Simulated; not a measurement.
Input and command of a calculation (plane waves; scalar-relativistic PAW potentials unless the input names others):

```yaml
crystal:
  lattice:
    - [4.2767820504, 0.0, 0.0]
    - [0.0, 4.2767820504, 0.0]
    - [0.0, 0.0, 3.9346394864]
  atoms:
    - { symbol: Zr, position: [0.0, 0.0, 0.0] }
    - { symbol: Pb, position: [0.5, 0.5, 0.5] }
    - { symbol: O, position: [0.5, 0.0, 0.0] }
    - { symbol: O, position: [0.0, 0.0, 0.5] }
    - { symbol: O, position: [0.0, 0.5, 0.0] }
basis:
  ecutwfc: 500
kpoints:
  mp_grid: { grid: [6, 6, 6] }
hamiltonian:
  xc: r2scan
scf:
  max_iter: 80
output:
  forces: true
  eigenvalues: true
  stress: true
```

```bash
dft run input.yaml --threads 1 --pin off --max-ram 2560MiB --backend cpu --events-out ev --progress --plain --runs-dir out
```

**Question.** What will the program do with this input?

**Answer.** The program refuses it, because of no occupation method (scf.occupations: {"method": "gaussian", "width": 0.05} → not typed). With the sound run's settings it is accepted.

Abridged log:
```
Error: YAML parse error: `scf.occupations.method` is required: fixed only where the cell keeps a band gap throughout the run, explicit beside scf.occupations.values (under evaluate: without them), else a smearing such as fermi_dirac (scf.occupations.width is optional; its entry in the input reference gives the default)
```